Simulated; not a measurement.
Write the native input for the program that does the following.

```yaml
Task: relaxation of cell and atoms
Functional: PBEsol
Potentials_or_basis: built-in PAW
Cutoff: "420 eV (not typed: the program's choice for these potentials)"
k_mesh: 11 × 11 × 11
Occupations: fermi-dirac, width 0.05 eV
Spin: no spin polarisation
Target_pressure: 2 GPa
Target_pressure_GPa: 2
```

The system is GaN.

```
Ga N
1.0
     0.17623    2.15390    2.11718
     2.45534    0.15893    2.13449
     2.47411    2.18998    0.14015
Ga N
1 1
Cartesian
  0.2957 2.1778 2.0478
  3.7097 3.3532 3.3632
```

The cell comes from a database or a generator and needn't be the stable form of this composition.

The cell isn't the ideal one: all atoms moved at random, sigma 0.15 Å a component, cell strained at random, sigma 0.06.

These files were run (other wordings do the same):

input.yaml

```yaml
crystal:
  lattice:
    - [0.17623388, 2.15390293, 2.11717751]
    - [2.4553356, 0.15892581, 2.13448558]
    - [2.47410687, 2.18998227, 0.14015453]
  atoms:
    - { symbol: Ga, position: [0.9615268, 0.00247052, 0.04859252] }
    - { symbol: "N", position: [0.7884732, 0.74752948, 0.70140748] }
hamiltonian:
  xc: pbesol
  pseudopotentials: { kind: paw }
kpoints:
  mp_grid: { grid: [11, 11, 11] }
scf:
  occupations: { method: fermi_dirac, width: 0.05 }
output:
  forces: true
  stress: true
  eigenvalues: true
relax:
  f_tol: 0.01
  max_steps: 40
  cell: { stress_tol: 0.05, p_target: 2.0 }
```

Potentials or basis: built-in PAW.

Command:

```sh
$ dft run input.yaml --threads 2 --pin off --max-ram 5632MiB --backend cpu --events-out ev --progress --plain --runs-dir out
```

Results of the run:

```
Relaxed volume                                         : 11.26 Å³/atom
Relaxed cell                                           : a = 3.169 Å, b = 3.170 Å, c = 3.170 Å, α = 59.98°, β = 60.00°, γ = 60.01°
Space group after relaxing (to 0.05 Å)                 : F-43m (No. 216)
Energy change on relaxing (the enthalpy is what falls) : -745.5 meV/atom
Ionic steps                                            : 10
Pressure after relaxing                                : 2.0 GPa
Band gap on the k mesh                                 : 1.77 eV, direct
```

Caveat: odd divisions of the mesh miss points on the zone boundary, where band edges often lie, so the gap on the mesh can be too wide; the plane-wave basis is chosen anew once the cell has moved, so the energies of steps on either side of that aren't comparable; the pressure holds a Pulay correction of +0.5 GPa for the finite cutoff; the PAW data sets come from PBE, with cores solved anew for the run's functional, which leaves a small shift of forces and pressure.

It took 3.3 min on 2 threads of Intel(R) Xeon(R) Processor @ 2.50GHz (Skylake/Cascade Lake), with other jobs on the host, peak memory 0.6 GiB.
